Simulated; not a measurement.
SrO₂: strain energy, fitted

SrO₂, I4/mmm, a = 3.563 Å, c = 6.818 Å. The structure is a Materials Project entry; whether it is the stable form wasn't checked. The program: PBE, PAW, 420 eV, Γ-centred 6×6×4 mesh on 6 atoms, Gaussian smearing 0.02 eV; no spin polarisation. Series: uniaxial strain along c, with a, b and atoms relaxed; x is the strain in per cent. y is the free energy over the unstrained cell, V0 = 14.425 Å³/atom.

| x (%) | y (meV/atom) |
| --- | --- |
| -6.0 | 17.64 |
| -4.0 | ? |
| -2.0 | 1.45 |
| 0.0 | 0.00 |
| 2.0 | 1.15 |
| 4.0 | 4.17 |
| 6.0 | 8.39 |

**Question.** Fit y = c2 x² + c3 x³ to the other rows, turn c2 into a modulus, and predict the missing energy.

**Answer.** Least squares on the rows shown. y = 0.35982 x² − 0.021551 x³. In eV per unit strain² c2 is 3.598; this is Young's modulus along the axis (E = ½ Y V0 ε²): 2 × 3.598 × 160.2 / (14.425) = 80 GPa. With a term in x⁴ added, the coefficient of x² becomes 0.3306, 8 % less, which shows how far this figure hangs on the form. At x = -4.0 the fit asked for gives 7.14 meV/atom. The run gave 6.87 meV/atom, so the fit is 0.27 meV/atom too high, within twice the rms miss on the fitted rows (0.14 meV/atom).

Time and hardware: 14 of the runs behind this (inputs of 6 atoms) took 3.6 to 43 s of wall time each (median 18 s), on one thread (processor not recorded). Of these: PBE single point, 3.6 s; PBE cell relaxation (6 runs), 31 to 43 s each. Each time covers all that its run computed. The program was a development build.
